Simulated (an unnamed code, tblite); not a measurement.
# AlCl₃ with GFN1-xTB from a Python script

These are simulated results from tblite 0.8.0, not measurements. The cell began as a measured structure and was relaxed with r2SCAN+rVV10 in plane waves (unnamed code). All runs are without spin polarisation.

Space group C2/m (No. 12), monoclinic; conventional cell a = 5.924 Å, b = 10.253 Å, c = 6.120 Å, β = 108.4°, 22.05 Å³ an atom. Al has 6 Cl at 2.32 Å; Cl has 2 Al at 2.32 Å.

tblite solves periodic systems at the zone centre alone, so the script builds a cluster of 2×1×2 conventional cells (64 atoms), which folds in a coarse mesh of k points.

run.py reads:

```python
import json
from ase import Atoms
from ase.build import make_supercell
from ase.units import Bohr, GPa, Hartree
from tblite.interface import Calculator

atoms = Atoms(['Al', 'Al', 'Cl', 'Cl', 'Cl', 'Cl', 'Cl', 'Cl'],
              cell=[[2.96197002, -5.12668793, -4.327e-05], [2.96197002, 5.12668793, -4.327e-05], [-1.92864621, 0.0, 5.80837641]],
              scaled_positions=[[0.833469584, 0.166530416, 0.0], [0.166530416, 0.833469584, 0.0], [0.069547226, 0.426044583, 0.772660795], [0.573955417, 0.930452774, 0.227339205], [0.930452774, 0.573955417, 0.227339205], [0.426044583, 0.069547226, 0.772660795], [0.216511446, 0.216511446, 0.229416759], [0.783488554, 0.783488554, 0.770583241]],
              pbc=True)
cluster = make_supercell(atoms, [[2, 2, 0], [-1, 1, 0], [0, 0, 2]])
calc = Calculator('GFN1-xTB', cluster.numbers, cluster.positions / Bohr, lattice=cluster.cell[:] / Bohr, periodic=cluster.pbc)
calc.set('temperature', 0.02 / Hartree)
calc.set('max-iter', 150)
res = calc.singlepoint()
levels = res.get('orbital-energies') * Hartree
nv = round(res.get('orbital-occupations').sum() / 2)
cells = len(cluster) // len(atoms)
out = {'energy_per_cell': res.get('energy') * Hartree / cells, 'homo': levels[nv - 1], 'lumo': levels[nv],
       'stress': (-res.get('virial') * Hartree / cluster.get_volume() / GPa).tolist(), 'charges': res.get('charges')[:len(atoms)].tolist(), 'electrons': 2 * nv / cells}
json.dump(out, open('results.json', 'w'))
for key, value in out.items():
    print(key, value)
```

Command: `python run.py`.

Output:

```
------------------------------------------------------------
  cycle        total energy    energy error   density error
------------------------------------------------------------
      1     -229.1883948037  -2.2901747E+02   4.5599311E-01
      2     -229.3385261957  -1.5013139E-01   2.5103659E-01
      3     -229.3316117101   6.9144856E-03   3.8794402E-02
      4     -229.3174147881   1.4196922E-02   4.6981522E-02
      5     -229.3539550125  -3.6540224E-02   7.6121975E-03
      6     -229.3547982526  -8.4324009E-04   5.3499125E-04
      7     -229.3548001924  -1.9398082E-06   1.6672679E-04
      8     -229.3548006447  -4.5228327E-07   1.1387032E-05
------------------------------------------------------------

energy_per_cell -780.1327521104957
homo -12.123302217920765
lumo -8.21576074488562
stress [[0.021808112881906445, 1.2303295536851415e-06, -0.019244222307945823], [1.2303295536920304e-06, 0.5322981820087013, 3.618817260027864e-06], [-0.01924422230794585, 3.6188172601644353e-06, -2.8575590660593564]]
charges [0.43075702725478526, 0.43075707806090235, -0.1413412394727934, -0.1413381412560411, -0.14133837679792233, -0.14134147463672014, -0.14810375275573381, -0.14810995716103845]
electrons 48.0
```

The cycle table is in hartree for the whole cluster, and the lines after it are in eV (the energy for one cell). The printed stress is in GPa and positive in compression, and the pressure is its mean diagonal.

GFN1-xTB gives a gap of 3.91 eV. On the same cell, plane-wave PBE (unnamed code, 6×6×4 k points and the special points) gives a gap of 5.14 eV and r2SCAN a gap of 5.81 eV; on shared hosts these took about 19 and 45 core-seconds on the 8-atom cell. Semilocal gaps usually lie below measured ones. xTB was fitted to molecules, so gaps, charges and pressures of solids can be far off, and the gap also depends on the size of the cluster.

The same script was run on cells scaled at fixed shape and fractional coordinates:

```tsv
volume (Å³/atom)	energy (meV/atom)	pressure (GPa, positive in compression)	gap (eV)
19.40	55.6	8.59	4.77
20.73	8.7	3.10	4.32
22.05	0.0	-0.77	3.91
23.37	18.3	-3.52	3.54
24.70	55.9	-5.48	3.21
```

A Birch-Murnaghan fit puts the minimum at 21.75 Å³/atom, 1.4 % below the given cell, with a bulk modulus of 57.7 GPa at fixed shape.

xTB was fitted mostly to molecules, and a small cluster samples few k points, so gaps, pressures and kinks along a curve can be far from a solid's.
